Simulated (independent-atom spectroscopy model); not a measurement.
## MoP: calculated X-ray and electron spectroscopy data

Density 7.342 g/cm³ (from a cell in the Crystallography Open Database); formula mass 127 g/mol; mass fractions Mo 75.6 %, P 24.4 %.

**Core-loss edges.** Calculated core-loss signals from Born partial cross sections, each subshell integrated from its own tabulated edge; fine structure, white lines and giant resonances are missing. The tabulated P 2p energy lies about 5 eV above that of elemental phosphorus, near the values of phosphates. Listed are K, p, d and f edges from 35 to 3200 eV; where a pair is split by more than 0.35 of the window only the lower edge is given, and overlap of windows is ignored.

Conditions: 200 keV beam, collection semi-angle 20 mrad, window 200 eV.

```
edge (eV)  assignment  relative intensity  cross section (b)
       36     Mo N2,3               100.0             152000
      135      P L2,3                57.5              87500
      228     Mo M4,5                36.8              56000
      394     Mo M2,3                 4.2               6400
     2146         P K               0.076                116
     2520       Mo L3                0.11                161
```

**X-ray optical constants.** With n = 1 − δ + iβ, δ and β are computed by summing Henke factors over the formula unit; they are rough near edges. The attenuation length counts photoabsorption alone, and no critical angle is given where β exceeds 0.3 δ.

```
hν (eV)          δ          β  attenuation length (μm)  critical angle (°)
  91.84  5.171e-02  5.420e-03                    0.198                18.4
    198  9.220e-03  7.957e-03                   0.0626                   –
    578  3.003e-03  1.717e-03                   0.0994                   –
    803  1.774e-03  6.546e-04                    0.188                   –
   1740  3.831e-04  4.907e-05                     1.16                1.59
 2984.3  1.363e-04  4.401e-05                    0.751                   –
 5414.7  4.714e-05  5.175e-06                     3.52               0.556
 6930.3  2.874e-05  2.066e-06                     6.89               0.434
22162.9  2.728e-06  1.571e-07                     28.3               0.134
  27700  1.782e-06  6.920e-08                     51.5               0.108
```

The total electron density is 1.99 per Å³.

**Electron-excited X-ray lines.** Calculated thin-foil intensities (RBEB ionisation, xraylib yields and rates) for an ideal detector. Only a fixed set of main lines is modelled (Kα, Kβ; from Sc Lℓ, Lη, Lα, Lβ1-4,6,15, Lγ1-3; from Gd Mα and Mβ, which are rough), and Siegbahn partners within 80 eV are merged at their weighted mean. Lines under 0.5 % are left out.

Conditions: 200 keV beam, spectrum up to 40 keV.

```
energy (keV)  assignment  relative intensity
       2.010     P Kα1,2                82.2
       2.016       Mo Lℓ                 3.8
       2.120       Mo Lη                 1.1
       2.136     P Kβ1,3                 3.7
       2.293    Mo Lα1,2               100.0
       2.395      Mo Lβ1                36.0
       2.458      Mo Lβ6                0.65
       2.467    Mo Lβ3,4                 8.0
       2.518   Mo Lβ2,15                 3.4
       2.623      Mo Lγ1                 1.2
       2.831    Mo Lγ2,3                 1.2
      17.374      Mo Kα2                15.1
      17.479      Mo Kα1                28.8
      19.601    Mo Kβ1,3                 7.4
      19.965      Mo Kβ2                 1.1
```

**Electron mean free paths.** Computed with TPP-2M (inelastic) and free-atom Dirac partial waves (elastic, transport); the effective attenuation length for overlayers is L = λ(1 − 0.738 ω) with albedo ω = λ/(λ + λ_tr). The TPP-2M gap parameter is set to 0, which shortens the paths if the solid is an insulator. Both formulas are extrapolated above 2 keV.

TPP-2M valence count per formula unit: 11; free-electron plasmon energy 23.0 eV.

| energy (eV) | inelastic λ (nm) | elastic (nm) | transport (nm) | albedo | attenuation length (nm) |
| --- | --- | --- | --- | --- | --- |
| 100 | 0.479 | 0.191 | 0.573 | 0.455 | 0.318 |
| 424 | 0.969 | 0.445 | 1.77 | 0.354 | 0.716 |
| 700 | 1.37 | 0.587 | 3.00 | 0.313 | 1.05 |
| 1000 | 1.78 | 0.717 | 4.61 | 0.279 | 1.41 |
| 1200 | 2.04 | 0.799 | 5.84 | 0.259 | 1.65 |
| 5000 | 6.39 | 1.98 | 43.7 | 0.128 | 5.79 |
| 5780 | 7.21 | 2.19 | 54.7 | 0.116 | 6.59 |
| 10000 | 11.4 | 3.23 | 128 | 0.082 | 10.7 |
